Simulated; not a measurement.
# Calculated electric field gradients for TaBiO4

The cell is a computed structure from the Materials Project (it need not be an observed phase).

Space group Pnna (No. 52); a = 5.6624, b = 11.7926, c = 4.9798 Å.

| site | Wyckoff | site symmetry | x | y | z |
| --- | --- | --- | --- | --- | --- |
| Ta | 4d | 2.. | 0.8660 | 0.2500 | 0.7500 |
| Bi | 4c | ..2 | 0.7500 | 0.5000 | 0.2238 |
| O9 | 8e | 1 | 0.0836 | 0.5978 | 0.0872 |
| O17 | 8e | 1 | 0.1450 | 0.3052 | 0.5066 |

One atom of each set is listed.

Method: Kohn–Sham DFT, PBE, plane waves and PAW, scalar-relativistic, 420 eV cutoff, Γ-centred 4×2×5 k-points, Fermi–Dirac smearing 0.02 eV.

Conventions: |V_zz| ≥ |V_yy| ≥ |V_xx|, η = (V_xx − V_yy)/V_zz, C_Q = eQV_zz/h. ν_Q = 3|C_Q|/[2I(2I − 1)].

¹⁸¹Ta: I = 7/2, Q = 3170 mb; Bi-209: I = 9/2, Q = -516.0 mb; 17O: I = 5/2, Q = -25.58 mb. Nuclear quadrupole moments: year-2017 set (Pyykkö).

```
site  atoms                                           first shell  C_Q (MHz)     η  ν_Q (MHz)
  Ta      4                                    6 O at 1.90–2.09 Å       -467  0.39       33.3
  Bi      4                4 O at 2.15–2.32 Å; also 2 O at 2.73 Å        497  0.18       20.7
  O9      8                   1 Ta at 1.99 Å, 2 Bi at 2.15–2.32 Å      -3.37  0.94      0.505
 O17      8  2 Ta at 1.90–2.09 Å, angle 141°; also 1 Bi at 2.73 Å      0.864  0.88      0.130
```

At Bi V_zz points towards the open side of its shell (within 1°).

At this cell the principal stresses reach 5 GPa in size with PBE, which can matter for small gradients. Spin–orbit coupling is left out, which by the program's warning shifts gradients at and beside heavy atoms such as Bi by some per cent, and by up to a factor of two. With these PAW files V_zz is typically within 2 to 3 % of all-electron values, but misses above 10 % occur on Ta. Where η is near 1 the sign of V_zz means little.

The run took 67 s of wall time (67 s of CPU time) and 0.99 GiB at its peak, on 1 thread of Arm Neoverse V2 (aarch64; 8 cores open to the job, memory cap 2.5 GiB, no GPU), a shared host with a load of 0.4 a core.
